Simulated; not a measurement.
**GaAs: Se on an As site**

Theory: DFT PBEsol, scalar-relativistic, plane waves, PAW. Run with 420 eV cutoff, 3×3×3 k-mesh, Gaussian smearing of 0.02 eV, collinear spin in charge 0 alone.

Host crystal, relaxed:

```
Ga As
1.0
     0.00000    2.82898    2.82898
     2.82898    0.00000    2.82898
     2.82898    2.82898    0.00000
Ga As
1 1
Direct
  0.00000 0.00000 0.00000
  0.25000 0.25000 0.25000
```

Supercell of 32 atoms, rows in host cell vectors: 1 -3 1; -3 1 1; 1 1 -3. Atoms relax at the host's cell from a start displaced at random by 0.05 Å near the defect, so other minima may exist. The cell is small, so energies carry finite-size errors of tenths of an eV. The host's Kohn–Sham gap is 0.43 eV.

Starting moments were lost in some runs.

Defect: Se on an As site, charge 0.

Command:

```bash
dft run input.yaml --threads 4 --pin off --max-ram 10240MiB --backend cpu --events-out ev --progress --plain --runs-dir out
```

The input:

```yaml
crystal:
  lattice:
    - [-5.6579528139, 5.6579528139, -5.6579528139]
    - [5.6579528139, -5.6579528139, -5.6579528139]
    - [-5.6579528139, -5.6579528139, 5.6579528139]
  atoms:
    - { symbol: Ga, position: [0.0035731602, 0.25471603, 0.7614446848], spin: 0.2 }
    - { symbol: Ga, position: [0.75, 0.25, 1.0] }
    - { symbol: Ga, position: [0.5, 0.25, 0.25] }
    - { symbol: Ga, position: [0.25, 0.0, 0.75] }
    - { symbol: Ga, position: [0.25, 0.25, 0.5] }
    - { symbol: Ga, position: [1.0, 1.0, 1.0] }
    - { symbol: Ga, position: [0.75, 0.0, 0.25] }
    - { symbol: Ga, position: [0.5, 0.75, 0.75] }
    - { symbol: Ga, position: [0.5, 0.0, 0.5] }
    - { symbol: Ga, position: [0.2477470521, 0.7584923647, 1.0031845085], spin: 0.2 }
    - { symbol: Ga, position: [0.0, 0.75, 0.25] }
    - { symbol: Ga, position: [0.7575456542, 0.5024382533, 0.7576497974], spin: 0.2 }
    - { symbol: Ga, position: [0.75, 0.75, 0.5] }
    - { symbol: Ga, position: [0.5, 0.5, 1.0] }
    - { symbol: Ga, position: [0.25, 0.5, 0.25] }
    - { symbol: Ga, position: [0.0021628061, 0.5054136331, 0.5009195377], spin: 0.2 }
    - { symbol: Se, position: [-0.0028035284, 0.5017433132, 0.749116574], spin: 0.2 }
    - { symbol: As, position: [0.75, 0.5, 0.0] }
    - { symbol: As, position: [0.5, 0.5, 0.25] }
    - { symbol: As, position: [0.25, 0.25, 0.75] }
    - { symbol: As, position: [0.25, 0.5, 0.5] }
    - { symbol: As, position: [0.0, 0.25, 0.0] }
    - { symbol: As, position: [0.75, 0.25, 0.25] }
    - { symbol: As, position: [0.5, 0.0, 0.75] }
    - { symbol: As, position: [0.5, 0.25, 0.5] }
    - { symbol: As, position: [0.25, 0.0, 0.0] }
    - { symbol: As, position: [0.0, 0.0, 0.25] }
    - { symbol: As, position: [0.75, 0.75, 0.75] }
    - { symbol: As, position: [0.75, 0.0, 0.5] }
    - { symbol: As, position: [0.5, 0.75, 0.0] }
    - { symbol: As, position: [0.25, 0.75, 0.25] }
    - { symbol: As, position: [0.0, 0.75, 0.5] }
  host:
    lattice:
      - [0.0, 2.8289764069, 2.8289764069]
      - [2.8289764069, 0.0, 2.8289764069]
      - [2.8289764069, 2.8289764069, 0.0]
    atoms:
      - { symbol: Ga, position: [0.0, 0.0, 0.0] }
      - { symbol: As, position: [0.25, 0.25, 0.25] }
basis:
  ecutwfc: 420
  xc_grid: 2
kpoints:
  mp_grid: { grid: [3, 3, 3], shift: [0.0, 0.0, 0.0] }
hamiltonian:
  xc: pbesol
scf:
  occupations: { method: gaussian, width: 0.02 }
output:
  forces: true
  stress: false
  eigenvalues: true
  populations: true
  charged_corrections:
    defect_position: [0.0, 0.5, 0.75]
    epsilon: [[16.1952, 0.0, 0.0], [0.0, 16.1952, 0.0], [0.0, 0.0, 16.1952]]
  write_density: true
  write_potential: true
  elf: true
  volumetric_format: npy
magnetization:
  spin_polarized: true
relax:
  adjacent_minimum: "off"
  f_tol: 0.025
  max_steps: 45
```

From the output:

```
Warning: RAYON_NUM_THREADS=4 ignored (pool sized by the plan → 4); use --threads N
Crystal: 32 atoms, lattice volume = 724.499 Å³
Basis set: ecut = 420 eV, 14171 PW (Γ), exchange–correlation on 144×144×144 points (8 copies of the dense FFT grid, shifted against one another)
Bands: 270, of which v1, the nominal top of the filled ones, is band 225 counted from 1 (224 counted from 0)
Symmetry: 1 space group operations
Space group: P1 (ITA 1), of the structure as read, at distance tolerance 9.0e-5 Å
k-points: 14 of 27 (time reversal used)
relax step   1: F+E_penalty+E_count = -137520.22443102 eV  Δ(F+E_penalty+E_count) = +0.000e0 eV  max|allowed force component| = 1.193e0 eV/Å  Δτ_max = 0.0000 Å
relax step   2: F+E_penalty+E_count = -137520.48089345 eV  Δ(F+E_penalty+E_count) = -2.565e-1 eV  max|allowed force component| = 2.631e-1 eV/Å  Δτ_max = 0.1035 Å
relax step   3: F+E_penalty+E_count = -137520.49836780 eV  Δ(F+E_penalty+E_count) = -1.747e-2 eV  max|allowed force component| = 5.798e-3 eV/Å  Δτ_max = 0.0508 Å
relax step   4: F+E_penalty+E_count = -137520.49836791 eV  Δ(F+E_penalty+E_count) = -1.133e-7 eV  max|allowed force component| = 5.803e-3 eV/Å  Δτ_max = 0.0000 Å
SCF converged after 3 iterations
Free energy (F): -137520.498368 eV
E sigma→0 (E₀):  -137520.497142 eV
Fermi energy:    9.340947 eV
```

The relaxation gained 0.27 eV in 4 steps. The run took 25 min on 4 threads of Arm Neoverse V1 (shared host), peak memory 6.2 GiB.